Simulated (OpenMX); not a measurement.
SiO2 in OpenMX: the effect of biaxial strain

SiO2:

```
Si O
1.0
    -2.37820    2.37820    3.65567
     2.37820   -2.37820    3.65567
     2.37820    2.37820   -3.65567
Si O
2 4
Direct
  0.75000 0.25000 0.50000
  0.00000 0.00000 0.00000
  0.87500 0.02821 0.65321
  0.77821 0.12500 0.15321
  0.97179 0.62500 0.84679
  0.37500 0.22179 0.34679
```

The cell comes from a database or a generator and needn't be the stable form of this composition.

Alike in all runs:

| Property | Result |
| --- | --- |
| Program | OpenMX 3.8.5 |
| Task | band structure |
| Functional | PBE |
| Potentials or basis | OpenMX 2013 PBE set, Si7.0-s2p2d1, O6.0-s2p2d1, grid cutoff 400 Ry |
| k mesh | 7 × 7 × 7 |
| Occupations | fermi-dirac, width 0.05 eV |
| Spin | no spin polarisation |

```tsv
biaxial strain	gap on the mesh (eV)	pressure (GPa)	largest force (eV/Å)
-4 %	6.91	25.4	1.83
-2 %	6.68	16.1	1.23
0 %	6.42	8.2	0.71
2 %	?	?	?
4 %	5.78	-4.1	0.18
```

Question: What does the run with biaxial strain 2 % give?

Answer: gap on the mesh 6.12 eV; pressure 1.6 GPa; largest force 0.25 eV/Å.

Worked out: A parabola through the other rows of the gap on the mesh, of slope -0.16 eV per % there, gives 6.12 eV, against the run's 6.12. A parabola through the other rows of the pressure, of slope -3.06 GPa per % there, gives 1.4 GPa, against the run's 1.6. A parabola through the other rows of the largest force, of slope -0.137 eV/Å per % there, gives 0.38 eV/Å, against the run's 0.25.

Caveats: the basis of atomic orbitals isn't converged, which shifts pressures, moduli and gaps; forces of over 1 eV/Å show positions far from the minimum, so gaps and moduli don't describe the material at rest (some runs).

Run times: 5 timed runs behind this (PBE band structure; inputs of 6 atoms) took 1.7 to 2 min of wall time each (median 1.8 min), on one thread of Arm Neoverse V2. Launch command: `openmx SiO2.dat -nt 1 > SiO2.std`. The hosts were shared with other jobs.
